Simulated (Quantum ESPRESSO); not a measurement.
# AgCl (Fm-3m): a volume series of phonon spectra, part 5 of 8

Wanted: mode Grüneisen parameters of AgCl and a free-energy fit over volumes.

Measurements to reproduce:
- volume expansion coefficient 98.7 1e-6/K near room temperature (given in “Descriptors for thermal expansion in solids”, 2017, arXiv:1701.03966)
- heat capacity C_P per formula unit 53 J/mol/K near room temperature (given in “High-Throughput Prediction of Finite-Temperature Properties using the Quasi-Harmonic Approximation”, 2016, arXiv:1603.06924)

Quantum ESPRESSO 7.5; DFT LDA, scalar-relativistic, plane waves, GBRV ultrasoft pseudopotentials.

So far. Step 4 (Ground state at this cell): On a basis chosen for the relaxed cell the pressure is -0.008 GPa, small enough for phonons. Step 5 (Born charges and dielectric tensor): The Born charges sum to zero within 0.0047 e; the rest is removed before use. Acoustic frequencies in this log differ from zero by the error of the sum rule, which ph.x does not impose.

The database entry behind the starting cell differs from later determinations by our own check (an axis about 1.4 % short against later determinations), so it need not match the best structure at ambient conditions.

**6. Forces on a displaced cell, k-mesh 3×3×3**

One atom (for the harmonic constants) or a pair of atoms (for the cubic ones) is moved by a few hundredths of an ångström; the forces on all atoms give a column of force constants. The threshold is tight because the forces are small.

System of this step: AgCl. Symmetry: Imm2, No. 44, orthorhombic system. The conventional cell has a = 7.547 Å, b = 10.673 Å, c = 7.547 Å, α = 90.00°, β = 90.00°, γ = 90.00°. Nearest to Ag lie 6 Cl at 2.65 to 2.68 Å. Nearest to Ag lie 6 Cl at 2.67 Å. Ag has 6 Cl at 2.67 Å nearest. Nearest to Cl lie 6 Ag at 2.67 Å. Farther neighbours and most contacts between anions are not listed.

disp-00001.in reads:

```
&control
   calculation = 'scf'
   prefix = 'x'
   outdir = './tmp'
   pseudo_dir = './pseudo'
   tprnfor = .true.
   disk_io = 'none'
/
&system
   ibrav = 0
   nat = 16
   ntyp = 2
   ecutwfc = 40.0
   ecutrho = 240.0
   occupations = 'fixed'
   nbnd = 106
/
&electrons
   conv_thr = 1.0d-11
   mixing_beta = 0.7
   electron_maxstep = 100
/
ATOMIC_SPECIES
 Ag    107.8682  Ag.upf
 Cl     35.4500  Cl.upf
CELL_PARAMETERS angstrom
     0.000000000    5.336471358    5.336471358
     5.336471358    0.000000000    5.336471358
     5.336471358    5.336471358    0.000000000
ATOMIC_POSITIONS crystal
 Ag     0.002650091   0.000000000   0.000000000
 Ag     0.500000000   0.000000000   0.000000000
 Ag     0.000000000   0.500000000   0.000000000
 Ag     0.500000000   0.500000000   0.000000000
 Ag     0.000000000   0.000000000   0.500000000
 Ag     0.500000000   0.000000000   0.500000000
 Ag     0.000000000   0.500000000   0.500000000
 Ag     0.500000000   0.500000000   0.500000000
 Cl     0.250000000   0.250000000   0.250000000
 Cl     0.750000000   0.250000000   0.250000000
 Cl     0.250000000   0.750000000   0.250000000
 Cl     0.750000000   0.750000000   0.250000000
 Cl     0.250000000   0.250000000   0.750000000
 Cl     0.750000000   0.250000000   0.750000000
 Cl     0.250000000   0.750000000   0.750000000
 Cl     0.750000000   0.750000000   0.750000000
K_POINTS automatic
 3 3 3 0 0 0
```

Launch:

```bash
OMP_NUM_THREADS=1 mpirun -n 4 pw.x -nk 4 -in disp-00001.in > disp-00001.out
```

What it wrote:

```text
[banner, memory and clock lines left out]
Program PWSCF v.7.5

     Message from routine setup:
     using ibrav=0 with symmetry is DISCOURAGED, use correct ibrav instead

     G-vector sticks info

     bravais-lattice index     =            0
     lattice parameter (alat)  =      14.2616  a.u.
     unit-cell volume          =    2051.1109 (a.u.)^3
     number of atoms/cell      =           16
     number of atomic types    =            2
     number of electrons       =       208.00
     number of Kohn-Sham states=          106
     kinetic-energy cutoff     =      40.0000  Ry
     charge density cutoff     =     240.0000  Ry
     scf convergence threshold =      1.0E-11
     mixing beta               =       0.7000
     number of iterations used =            8  plain     mixing
     Exchange-correlation=  SLA  PZ   NOGX NOGC
                           (   1   1   0   0   0   0   0)

     celldm(1)=  14.261593  celldm(2)=   0.000000  celldm(3)=   0.000000
     celldm(4)=   0.000000  celldm(5)=   0.000000  celldm(6)=   0.000000

     crystal axes: (cart. coord. in units of alat)
               a(1) = (   0.000000   0.707107   0.707107 )
               a(2) = (   0.707107   0.000000   0.707107 )
               a(3) = (   0.707107   0.707107   0.000000 )

     reciprocal axes: (cart. coord. in units 2 pi/alat)
               b(1) = ( -0.707107  0.707107  0.707107 )
               b(2) = (  0.707107 -0.707107  0.707107 )
               b(3) = (  0.707107  0.707107 -0.707107 )

     PseudoPot. # 1 for Ag read from file:
     ./pseudo/Ag.upf
     Pseudo is Ultrasoft + core correction, Zval = 19.0
     Using radial grid of  887 points,  6 beta functions with:
                l(1) =   0
                l(2) =   0
                l(3) =   1
                l(4) =   1
                l(5) =   2
                l(6) =   2
     Q(r) pseudized with  6 coefficients,  rinner =    1.300   1.300   1.300
                                                       1.300   1.300

     PseudoPot. # 2 for Cl read from file:
     ./pseudo/Cl.upf
     Pseudo is Ultrasoft + core correction, Zval =  7.0
     Using radial grid of  909 points,  6 beta functions with:
                l(1) =   0
                l(2) =   0
                l(3) =   1
                l(4) =   1
                l(5) =   2
                l(6) =   2
     Q(r) pseudized with  8 coefficients,  rinner =    1.300   1.300   1.300
                                                       1.300   1.300

     atomic species   valence    mass     pseudopotential
     Ag               19.00   107.86820     Ag( 1.00)
     Cl                7.00    35.45000     Cl( 1.00)

      4 Sym. Ops. (no inversion) found

   Cartesian axes

     site n.     atom                  positions (alat units)
         1        Ag     tau(   1) = (   0.0000000   0.0018739   0.0018739  )
         2        Ag     tau(   2) = (   0.0000000   0.3535534   0.3535534  )
         3        Ag     tau(   3) = (   0.3535534   0.0000000   0.3535534  )
         4        Ag     tau(   4) = (   0.3535534   0.3535534   0.7071068  )
         5        Ag     tau(   5) = (   0.3535534   0.3535534   0.0000000  )
         6        Ag     tau(   6) = (   0.3535534   0.7071068   0.3535534  )
         7        Ag     tau(   7) = (   0.7071068   0.3535534   0.3535534  )
         8        Ag     tau(   8) = (   0.7071068   0.7071068   0.7071068  )
         9        Cl     tau(   9) = (   0.3535534   0.3535534   0.3535534  )
        10        Cl     tau(  10) = (   0.3535534   0.7071068   0.7071068  )
        11        Cl     tau(  11) = (   0.7071068   0.3535534   0.7071068  )
        12        Cl     tau(  12) = (   0.7071068   0.7071068   1.0606602  )
        13        Cl     tau(  13) = (   0.7071068   0.7071068   0.3535534  )
        14        Cl     tau(  14) = (   0.7071068   1.0606602   0.7071068  )
        15        Cl     tau(  15) = (   1.0606602   0.7071068   0.7071068  )
        16        Cl     tau(  16) = (   1.0606602   1.0606602   1.0606602  )

     number of k points=     8
                       cart. coord. in units 2pi/alat
        k(    1) = (   0.0000000   0.0000000   0.0000000), wk =   0.0740741
        k(    2) = (   0.2357023   0.2357023  -0.2357023), wk =   0.2962963
        k(    3) = (   0.4714045   0.0000000  -0.0000000), wk =   0.1481481
        k(    4) = (  -0.0000000  -0.4714045   0.4714045), wk =   0.1481481
        k(    5) = (   0.2357023   0.2357023   0.2357023), wk =   0.2962963
        k(    6) = (   0.0000000   0.4714045  -0.0000000), wk =   0.2962963
        k(    7) = (  -0.4714045   0.0000000  -0.4714045), wk =   0.5925926
        k(    8) = (   0.0000000   0.4714045   0.4714045), wk =   0.1481481

     Dense  grid:   128565 G-vectors     FFT dimensions: (  72,  72,  72)

     Smooth grid:    70049 G-vectors     FFT dimensions: (  60,  60,  60)

     Initial potential from superposition of free atoms

     starting charge     203.9997, renormalised to     208.0000

     negative rho (up, down):  1.212E-01 0.000E+00
     Starting wfcs are  136 randomized atomic wfcs

     per-process dynamical memory:   146.1 Mb

     Self-consistent Calculation

     iteration #  1     ecut=    40.00 Ry     beta= 0.70
     Davidson diagonalization with overlap
     ethr =  1.00E-02,  avg # of iterations =  2.1

     negative rho (up, down):  1.210E-01 0.000E+00

     total energy              =   -2629.60336189 Ry
     estimated scf accuracy    <       5.08867265 Ry

     iteration #  2     ecut=    40.00 Ry     beta= 0.70
     Davidson diagonalization with overlap
     ethr =  2.45E-03,  avg # of iterations =  3.0

     negative rho (up, down):  1.163E-01 0.000E+00

     total energy              =   -2631.43980083 Ry
     estimated scf accuracy    <       5.47694913 Ry

     iteration #  3     ecut=    40.00 Ry     beta= 0.70
     Davidson diagonalization with overlap
     ethr =  2.45E-03,  avg # of iterations =  2.0

     negative rho (up, down):  1.151E-01 0.000E+00

     total energy              =   -2632.35656989 Ry
     estimated scf accuracy    <       0.05465844 Ry

     iteration #  4     ecut=    40.00 Ry     beta= 0.70
     Davidson diagonalization with overlap
     ethr =  2.63E-05,  avg # of iterations =  3.2

     negative rho (up, down):  1.145E-01 0.000E+00

     total energy              =   -2632.37870467 Ry
     estimated scf accuracy    <       0.00050884 Ry

     iteration #  5     ecut=    40.00 Ry     beta= 0.70
     Davidson diagonalization with overlap
     ethr =  2.45E-07,  avg # of iterations =  6.2

     negative rho (up, down):  1.142E-01 0.000E+00

     total energy              =   -2632.37916152 Ry
     estimated scf accuracy    <       0.00009470 Ry

     iteration #  6     ecut=    40.00 Ry     beta= 0.70
     Davidson diagonalization with overlap
     ethr =  4.55E-08,  avg # of iterations =  2.5

     negative rho (up, down):  1.141E-01 0.000E+00

     total energy              =   -2632.37919174 Ry
     estimated scf accuracy    <       0.00003118 Ry

     iteration #  7     ecut=    40.00 Ry     beta= 0.70
     Davidson diagonalization with overlap
     ethr =  1.50E-08,  avg # of iterations =  2.0

     negative rho (up, down):  1.141E-01 0.000E+00

     total energy              =   -2632.37919696 Ry
     estimated scf accuracy    <       0.00000070 Ry

     iteration #  8     ecut=    40.00 Ry     beta= 0.70
     Davidson diagonalization with overlap
     ethr =  3.38E-10,  avg # of iterations =  4.5

     negative rho (up, down):  1.140E-01 0.000E+00

     total energy              =   -2632.37919728 Ry
     estimated scf accuracy    <       0.00000034 Ry

     iteration #  9     ecut=    40.00 Ry     beta= 0.70
     Davidson diagonalization with overlap
     ethr =  1.63E-10,  avg # of iterations =  2.0

     negative rho (up, down):  1.140E-01 0.000E+00

     total energy              =   -2632.37919731 Ry
     estimated scf accuracy    <       0.00000004 Ry

     iteration # 10     ecut=    40.00 Ry     beta= 0.70
     Davidson diagonalization with overlap
     ethr =  1.90E-11,  avg # of iterations =  3.2

     negative rho (up, down):  1.140E-01 0.000E+00

     total energy              =   -2632.37919731 Ry
     estimated scf accuracy    <          6.6E-09 Ry

     iteration # 11     ecut=    40.00 Ry     beta= 0.70
     Davidson diagonalization with overlap
     ethr =  3.18E-12,  avg # of iterations =  3.0

     negative rho (up, down):  1.140E-01 0.000E+00

     total energy              =   -2632.37919731 Ry
     estimated scf accuracy    <          9.8E-11 Ry

     iteration # 12     ecut=    40.00 Ry     beta= 0.70
     Davidson diagonalization with overlap
     ethr =  1.00E-13,  avg # of iterations =  4.9

     negative rho (up, down):  1.140E-01 0.000E+00

     total energy              =   -2632.37919731 Ry
     estimated scf accuracy    <          4.4E-10 Ry

     iteration # 13     ecut=    40.00 Ry     beta= 0.70
     Davidson diagonalization with overlap
     ethr =  1.00E-13,  avg # of iterations =  2.0

     negative rho (up, down):  1.140E-01 0.000E+00

     End of self-consistent calculation

          k = 0.0000 0.0000 0.0000 (  8801 PWs)   bands (ev):

   -80.1293 -80.1290 -80.1289 -80.1289 -80.1289 -80.1288 -80.1288 -80.1288
   -43.7280 -43.7280 -43.7280 -43.7279 -43.7279 -43.7278 -43.7278 -43.7244
   -43.7244 -43.7244 -43.7243 -43.7243 -43.7243 -43.7232 -43.7232 -43.7232
   -43.7231 -43.7231 -43.7231 -43.7231 -43.7231 -43.7217 -43.7217 -43.7217
    -6.0001  -5.3670  -5.3632  -5.3549  -5.3529  -5.3528  -5.3447  -5.3410
     3.5422   3.5423   3.5424   3.5424   4.6229   4.6231   4.6231   4.8828
     4.8834   4.8834   4.8834   4.8835   4.8835   4.8835   4.8836   6.1944
     6.1946   6.1949   6.1949   6.1950   6.1951   6.3952   6.3954   6.3954
     6.8539   6.8540   6.8540   6.9003   6.9006   7.1119   7.1136   7.1148
     7.1546   7.1559   7.1583   7.3589   7.3589   7.3589   7.3589   7.3590
     7.3591   7.3594   7.3594   7.5182   7.5182   7.5182   7.5182   7.5184
     7.5185   7.6970   7.6971   7.6973   7.7459   7.7459   7.7460   7.7460
     9.9119   9.9119   9.9121   9.9121   9.9122   9.9122   9.9122   9.9122
    10.5348  11.7746

          k = 0.2357 0.2357-0.2357 (  8766 PWs)   bands (ev):

   -80.1293 -80.1290 -80.1289 -80.1289 -80.1289 -80.1289 -80.1288 -80.1288
   -43.7275 -43.7274 -43.7274 -43.7270 -43.7269 -43.7269 -43.7263 -43.7247
   -43.7246 -43.7246 -43.7242 -43.7242 -43.7241 -43.7238 -43.7237 -43.7237
[...]
11.8197  12.7261

          k = 0.4714 0.0000-0.0000 (  8748 PWs)   bands (ev):

[...]
12.3815  12.8756

          k =-0.0000-0.4714 0.4714 (  8764 PWs)   bands (ev):

[...]
13.2491  13.6907

          k = 0.2357 0.2357 0.2357 (  8766 PWs)   bands (ev):

[...]
11.8197  12.7261

          k = 0.0000 0.4714-0.0000 (  8748 PWs)   bands (ev):

[...]
12.3815  12.8756

          k =-0.4714 0.0000-0.4714 (  8764 PWs)   bands (ev):

[...]
13.2491  13.6909

          k = 0.0000 0.4714 0.4714 (  8764 PWs)   bands (ev):

[...]
4.2416   4.2434   4.3459   4.3462   4.3585   4.3858   4.3871   4.6719
     4.9309   4.9723   4.9733   5.0703   5.0709   5.1098   5.1330   5.1333
     5.2621   5.4382   5.4382   5.4725   5.4725   5.6428   5.6435   5.8188
     6.9094   6.9097   7.0427   7.1137   7.1138   7.2017   7.2109   7.2574
     7.2576   7.2703   7.2705   7.3584   7.3585   7.3646   7.3647   7.3767
     7.6140   7.6143   7.6308   7.6314   7.7261   7.7408   7.7623   7.7628
     7.7829   7.8300   7.8303   7.9089   8.1930   8.1936   8.3197   8.3203
     8.8516   8.8517   8.9511   8.9511   9.1432   9.1533   9.1539   9.4065
    13.2491  13.6907

     highest occupied, lowest unoccupied level (ev):     9.9122   10.5348

!    total energy              =   -2632.37919731 Ry
     estimated scf accuracy    <          9.5E-12 Ry

     The total energy is the sum of the following terms:
     one-electron contribution =   -1377.30257138 Ry
     hartree contribution      =     770.94154215 Ry
     xc contribution           =    -304.83751283 Ry
     ewald contribution        =   -1721.18065525 Ry

     convergence has been achieved in  13 iterations

     negative rho (up, down):  1.140E-01 0.000E+00

     Forces acting on atoms (cartesian axes, Ry/au):

     atom    1 type  1   force =    -0.00000000   -0.00153745   -0.00153745
     atom    2 type  1   force =     0.00000000    0.00033633    0.00033633
     atom    3 type  1   force =     0.00024523   -0.00001365    0.00009113
     atom    4 type  1   force =    -0.00024523    0.00009113   -0.00001365
     atom    5 type  1   force =     0.00024523    0.00009113   -0.00001365
     atom    6 type  1   force =    -0.00024523   -0.00001365    0.00009113
     atom    7 type  1   force =     0.00000000   -0.00015419   -0.00015419
     atom    8 type  1   force =    -0.00000000    0.00019762    0.00019762
     atom    9 type  2   force =    -0.00000098   -0.00000970   -0.00000970
     atom   10 type  2   force =     0.00000191   -0.00009351   -0.00009351
     atom   11 type  2   force =    -0.00000000    0.00072986   -0.00010227
     atom   12 type  2   force =     0.00000000   -0.00008526    0.00066682
     atom   13 type  2   force =    -0.00000000   -0.00010227    0.00072986
     atom   14 type  2   force =    -0.00000000    0.00066682   -0.00008526
     atom   15 type  2   force =    -0.00000191   -0.00009351   -0.00009351
     atom   16 type  2   force =     0.00000098   -0.00000970   -0.00000970

     Total force =     0.002717     Total SCF correction =     0.000003
     Message from routine punch:
     Nothing written, as per user request (disk_io='none')
```

The job ended after 95 s (4 MPI ranks of Arm Neoverse V2, shared host; 6.3 min of CPU time).

Numbers from this step:

- gap on the k-mesh: 0.6226 eV

At this level the gap is 0.62 eV on the k-mesh of the self-consistent run, which can miss the band edges.

**7. A displaced supercell, k-mesh 3×3×3**

One atom (for the harmonic constants) or a pair of atoms (for the cubic ones) is moved by a few hundredths of an ångström; the forces on all atoms give a column of force constants. The threshold is tight because the forces are small.

disp-00002.in, as its differences from disp-00001.in of step 6:

```diff
@@ -30,3 +30,3 @@
 ATOMIC_POSITIONS crystal
- Ag     0.002650091   0.000000000   0.000000000
+ Ag     0.000000000   0.000000000   0.000000000
  Ag     0.500000000   0.000000000   0.000000000
@@ -38,3 +38,3 @@
  Ag     0.500000000   0.500000000   0.500000000
- Cl     0.250000000   0.250000000   0.250000000
+ Cl     0.252650091   0.250000000   0.250000000
  Cl     0.750000000   0.250000000   0.250000000
```

Launch:

```bash
OMP_NUM_THREADS=1 mpirun -n 4 pw.x -nk 4 -in disp-00002.in > disp-00002.out
```

What it wrote:

```text
[banner, memory and clock lines left out]
Program PWSCF v.7.5

     Message from routine setup:
     using ibrav=0 with symmetry is DISCOURAGED, use correct ibrav instead

     G-vector sticks info

     bravais-lattice index     =            0
     lattice parameter (alat)  =      14.2616  a.u.
     unit-cell volume          =    2051.1109 (a.u.)^3
     number of atoms/cell      =           16
     number of atomic types    =            2
     number of electrons       =       208.00
[...]
atom    1 type  1   force =     0.00000123   -0.00000954   -0.00000954
     atom    2 type  1   force =     0.00000631   -0.00009338   -0.00009338
     atom    3 type  1   force =     0.00000000    0.00067084   -0.00009036
[...]
atom   15 type  2   force =     0.00000000   -0.00026494   -0.00026494
     atom   16 type  2   force =    -0.00000000   -0.00028146   -0.00028146

     Total force =     0.003167     Total SCF correction =     0.000002
     Message from routine punch:
     Nothing written, as per user request (disk_io='none')
[key lines of the parts left out:]
!    total energy              =   -2632.37919187 Ry
convergence has been achieved in  14 iterations
```

Run time: 100 s. Hardware: 4 MPI ranks.

[end of part 5 of 8]

[Logs are printed without paths, hosts, clocks, repeated set-up lines and the standing remarks that a program may print on its own settings, such as how far it seeks lower states.]

[Hosts, paths, dates, database ids (printed as entryN), source tags and the programs' standing remarks are cut or masked in the printed files.]

[A step with changed settings may run another functional than the one named; its input shows which.]

[Of the runs on displaced cells, only some may be shown.]
